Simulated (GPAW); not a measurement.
Runs of GPAW 26.7.0 on BAs. It takes space group F-43m (No. 216, cubic). The conventional cell has a = 4.777 Å, b = 4.777 Å, c = 4.777 Å, α = 90.00°, β = 90.00°, γ = 90.00°. As (site symmetry -43m) has 4 B at 2.07 Å as nearest neighbours. B (site symmetry -43m) has 4 As at 2.07 Å as nearest neighbours. 

```tsv
task	level	potentials or basis	spin	cell	k mesh	band path	band points	spin axis theta (degrees)	spin axis phi (degrees)	optimizer	gap on the mesh (eV)	pressure (GPa)	relaxed volume (Å³/atom)
band structure	r2SCAN	GPAW PAW data sets (gpaw-data 1.2.1), pw	SOC, no magnetisation	as given	7 × 7 × 7	GXWKGLUWLK,UX	60	90	45	-	1.33	0.8	-
relaxation of cell and atoms	PBEsol+D4	PAW data sets generated in the run's folder for this functional, pw	off	relaxed	10 × 10 × 10	-	-	-	-	BFGS	1.06	0.0	13.36
band structure	r2SCAN	GPAW PAW data sets (gpaw-data 1.2.1), pw	off	as given	10 × 10 × 10	GXWKGLUWLK,UX	60	-	-	-	1.37	0.8	-
relaxation of cell and atoms	PBEsol+D3(BJ)	PAW data sets generated in the run's folder for this functional, pw	off	relaxed	10 × 10 × 10	-	-	-	-	FIRE	1.06	-0.3	(a)
```

Alike in all rows: cutoff (eV) 800; smearing fermi-dirac 0.05 eV.

Question: Fill in the values left out.

Answer: (a) 13.32.

Caveats: the PAW data sets were made with another functional, which shifts forces and pressure a little (some runs); the real-space grid changes only in steps as the cell moves (some runs); spin-orbit coupling was added after a scalar SCF, so levels and gaps hold it while energy, forces, pressure and moments don't (some runs); this program's spin-orbit splittings come out too wide for heavy elements (some runs).

A k mesh can miss the band edges, and rows without SOC leave out spin-orbit coupling on As.

Runs at the PBE level aren't shown here.

Wall-clock times with 2 atoms in the input: PBEsol+D3(BJ) cell relaxation, 44 s; r2SCAN band structure (2 runs), 52 to 71 s each; PBEsol+D4 cell relaxation, 69 s. They ran on one thread of Arm Neoverse V2. This isn't a like-for-like benchmark. The hosts were shared with other jobs.
